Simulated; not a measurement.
**HgTe with phosphorus replacing Te: which input changes reach the field gradients?**

Cell: a supercell of HgTe (space group P3_121) built from a Materials Project structure (computed, not necessarily an observed phase), with all atoms left at the host's positions.

Space group C2 (No. 5); a = 16.1269, b = 9.3109, c = 10.4232 Å.

| site | Wyckoff | site symmetry | x | y | z |
| --- | --- | --- | --- | --- | --- |
| Hg1 | 2a | 2 | 0.0000 | 0.8419 | 0.0000 |
| Hg2 | 4c | 1 | 0.2500 | 0.5919 | 0.0000 |
| Hg4 | 2a | 2 | 0.0000 | 0.3419 | 0.0000 |
| Hg5 | 4c | 1 | 0.1710 | 0.8290 | 0.6667 |
| Hg6 | 4c | 1 | 0.4210 | 0.5790 | 0.6667 |
| Hg7 | 4c | 1 | 0.9210 | 0.5790 | 0.6667 |
| Hg8 | 4c | 1 | 0.1710 | 0.3290 | 0.6667 |
| P | 2b | 2 | 0.0000 | 0.7572 | 0.5000 |
| Te14 | 4c | 1 | 0.2500 | 0.5072 | 0.5000 |
| Te16 | 2b | 2 | 0.0000 | 0.2572 | 0.5000 |
| Te17 | 4c | 1 | 0.1286 | 0.8714 | 0.1667 |
| Te18 | 4c | 1 | 0.3786 | 0.6214 | 0.1667 |
| Te19 | 4c | 1 | 0.8786 | 0.6214 | 0.1667 |
| Te20 | 4c | 1 | 0.1286 | 0.3714 | 0.1667 |

One atom of each set is listed; the run and its k-mesh use a cell of 24 atoms with edges of 9.31, 9.31, 10.42 Å.

Reference run. Level of theory: DFT, PBE, plane waves and PAW, scalar-relativistic, 420 eV cutoff, Γ-centred 3×3×2 k-points, Fermi–Dirac smearing 0.01 eV, cell charge -1.

It gives V_zz (10²¹ V/m²) P -8.46 (η 0.45), Hg4 -42.4 (η 0.10), Te17 -38.4 (η 0.58), among others. Each of these runs changes the input as listed (caps on SCF iterations aside):

A. kpoints.mp_grid.grid: [3, 3, 2] → [2, 2, 1]
B. kpoints.mp_grid.shift: not typed → [0.5, 0.5, 0.5]; scf.occupations.width: 0.01 → not typed; scf.occupations.method: fermi_dirac → tetrahedron; scf.occupations.method: tetrahedron → cold; scf.occupations.width: not typed → 0.001

Task: Which of these changes matter for the gradients?

Result: 

| run | P V_zz (η) | Hg4 V_zz (η) | Te17 V_zz (η) | largest change of a gradient tensor, all atoms | note |
| --- | --- | --- | --- | --- | --- |
| A | -9.41 (0.36) | -43.1 (0.12) | -40.8 (0.54) | 2.63 | converged; mesh coarser than the reference's |
| B | -7.81 (0.53) | -42.4 (0.09) | -37.0 (0.63) | 1.92 | converged |

Run A moves them most, on Te16 (V_zz from -36.6 to -39.1); against its own size the tensor moves most on P among sites above 0.3 (by 0.96, V_zz from -8.46 to -9.41).

Run B changes kpoints.mp_grid.shift, scf.occupations together, so the table can't tell their shares apart.

On the reference run: The defect repeats with the cell of 24 atoms, so it feels its images: sites between two images don't show the values beside a lone defect, and zeros or small values of η there can come from the images' arrangement. Hg and Te carry a gradient in the pure host already, so the values there aren't the defect's effect alone. A uniform background compensates the cell's charge. Spin–orbit coupling is left out, which by the program's warning shifts gradients at and beside heavy atoms such as Hg by some per cent, and by up to a factor of two. The neighbours have not yet relaxed around the defect (largest force 1.7 eV/Å), so a real crystal will differ.

Time and hardware: 3 timed runs behind this (inputs of 24 atoms) took 24 to 93 s of wall time each, on 4 threads of Arm Neoverse V1. Launch command: `dft run input.yaml --threads 4 --pin off --max-ram 8192MiB --backend cpu --events-out ev --progress --plain --runs-dir out`. The machines were shared, so the times are rough. The program was a development build.
